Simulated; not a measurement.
A 6-atom cell of HfNCl (R-3m) from a materials database, relaxed with r2SCAN+rVV10, was run under altered settings. All numbers are computed, without spin polarisation but where a row says otherwise.

```xyz
6
Lattice="1.7826 1.0292 9.2255 -1.7826 1.0292 9.2255 0.0000 -2.0584 9.2255" Properties=species:S:1:pos:R:3 pbc="T T T"
Hf    0.0000    0.0000   24.3659
Hf    0.0000    0.0000    3.3105
N     0.0000    0.0000   22.2085
N     0.0000    0.0000    5.4679
Cl    0.0000    0.0000   16.9430
Cl    0.0000    0.0000   10.7335
```

The base run's other keys:
```yaml
kpoints:
  mp_grid: { grid: [4, 4, 4] }
hamiltonian:
  xc: hse06
scf:
  occupations: { method: fixed }
  n_extra_bands: 5
```

It takes 21 iterations with 1957 plane waves at 420 eV and 13 k points, and leaves a mean stress of +1.32 GPa. The gap over this mesh is 3.801 eV. It ran on 4 threads of Intel(R) Xeon(R) Processor @ 2.70GHz, with other jobs on the host.

Outcomes, with energy and stress as changes against the base:

| setting | outcome | ΔF (meV/atom) | Δ mean stress (GPa) | gap on the mesh (eV) | iterations | wall time |
| --- | --- | --- | --- | --- | --- | --- |
| PBE hybrid, exx coeff 0.4, omega 0.3 1/Å | converged | – | -1.1 | 4.133 | 24 | 64 s |
| scf.occupations: cold 0.001 | converged | 0.0 | 0.0 | 3.801 | 21 | 54 s |

A dash marks a value that wasn't obtained or can't be compared. Stress is positive in compression. The base took 52 s.

- PBE hybrid, exx coeff 0.4, omega 0.3 1/Å. That is 40 % exact exchange, screened with ω = 0.3 1/Å, against HSE06's 25 % screened at 0.208 1/Å. The mean stress moves by -1.1 GPa and the gap on the mesh by +0.332 eV (to 4.133). Totals of different functionals aren't comparable.

Within 1 meV an atom, 0.1 GPa and 0.005 eV of the base stay: scf.occupations: cold 0.001.

Spin-orbit coupling is left out, which matters wherever the heavy atoms make up the band edges.

The program warns that its thresholds are loose for a hybrid's stress.
